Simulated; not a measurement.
Ca4Al6O13: gradients before and after relaxing the atoms

Start: a Materials Project structure (computed, not necessarily an observed phase).

```
Ca Al O
1.0
    -4.40203    4.40203    4.40203
     4.40203   -4.40203    4.40203
     4.40203    4.40203   -4.40203
Ca Al O
4 6 13
Direct
  0.00000 0.69191 0.00000
  0.69191 0.00000 0.00000
  0.00000 0.00000 0.69191
  0.30809 0.30809 0.30809
  0.75000 0.25000 0.50000
  0.75000 0.50000 0.25000
  0.25000 0.50000 0.75000
  0.50000 0.75000 0.25000
  0.50000 0.25000 0.75000
  0.25000 0.75000 0.50000
  0.00000 0.00000 0.00000
  0.55084 0.27981 0.55084
  0.72019 0.27104 0.27104
  0.27104 0.27104 0.72019
  0.72896 0.44916 0.00000
  0.00000 0.44916 0.72896
  0.00000 0.72896 0.44916
  0.27981 0.55084 0.55084
  0.55084 0.55084 0.27981
  0.44916 0.72896 0.00000
  0.27104 0.72019 0.27104
  0.44916 0.00000 0.72896
  0.72896 0.00000 0.44916
```

Atoms are numbered from 1 in the order listed; like atoms form one site, named after its first atom.

Method: Kohn–Sham DFT, PBE, plane waves and PAW, scalar-relativistic, 420 eV cutoff, Γ-centred 4×4×4 k-points, Fermi–Dirac smearing 0.02 eV.

The largest force at the start is 0.33 eV/Å. Relaxing the ions at fixed cell moves them by 0.030 Å at most (atom 15, O) and 0.023 Å rms. End positions:

```
CELL_PARAMETERS angstrom
-4.40203 4.40203 4.40203
4.40203 -4.40203 4.40203
4.40203 4.40203 -4.40203
ATOMIC_POSITIONS crystal
Ca 0.00000 0.69435 0.00000
Ca 0.69435 0.00000 0.00000
Ca 0.00000 0.00000 0.69435
Ca 0.30565 0.30565 0.30565
Al 0.75000 0.25000 0.50000
Al 0.75000 0.50000 0.25000
Al 0.25000 0.50000 0.75000
Al 0.50000 0.75000 0.25000
Al 0.50000 0.25000 0.75000
Al 0.25000 0.75000 0.50000
O 0.00000 0.00000 0.00000
O 0.54688 0.27824 0.54688
O 0.72176 0.26864 0.26864
O 0.26864 0.26864 0.72176
O 0.73136 0.45312 0.00000
O 0.00000 0.45312 0.73136
O 0.00000 0.73136 0.45312
O 0.27824 0.54688 0.54688
O 0.54688 0.54688 0.27824
O 0.45312 0.73136 0.00000
O 0.26864 0.72176 0.26864
O 0.45312 0.00000 0.73136
O 0.73136 0.00000 0.45312
```

```json
{"site": "Ca", "atom": "1", "moved (Å)": "0.019", "first shell before": "4 O at 2.27–2.35 Å", "first shell after": "4 O at 2.25–2.33 Å", "V_zz before (10²¹ V/m²)": "-3.67", "η before": "0.00"}
{"site": "Al", "atom": "5", "moved (Å)": "0.000", "first shell before": "4 O at 1.75 Å", "first shell after": "4 O at 1.76 Å", "V_zz before (10²¹ V/m²)": "0.28", "η before": "0.00"}
{"site": "O12", "atom": "12", "moved (Å)": "0.030", "first shell before": "2 Al at 1.75 Å, 1 Ca at 2.27 Å", "first shell after": "2 Al at 1.76 Å, 1 Ca at 2.25 Å", "V_zz before (10²¹ V/m²)": "2.51", "η before": "0.59"}
```

Problem. How do the gradients change?

Solution. 

| site | atom | V_zz after | η after | change of V_zz |
| --- | --- | --- | --- | --- |
| Ca | 1 | -3.87 | 0.00 | -0.20 |
| Al | 5 | 0.26 | 0.00 | -0.02 |
| O12 | 12 | 2.75 | 0.61 | +0.24 |

The largest change of V_zz is on O12, from 2.51 to 2.75. In per cent, |V_zz| changes by +6 on Ca, +9 on O (all sites that start above 0.5). Sites without a gradient aren't listed.

Time and hardware: of two timed runs behind this (inputs of 23 atoms), the shorter took 29 s of wall time and the longer 61 s, on one thread of Arm Neoverse V2. Launch command: `dft run input.yaml --threads 1 --pin off --max-ram 2560MiB --backend cpu --events-out ev --progress --plain --runs-dir out`. The hosts were shared, and the program was a development build.
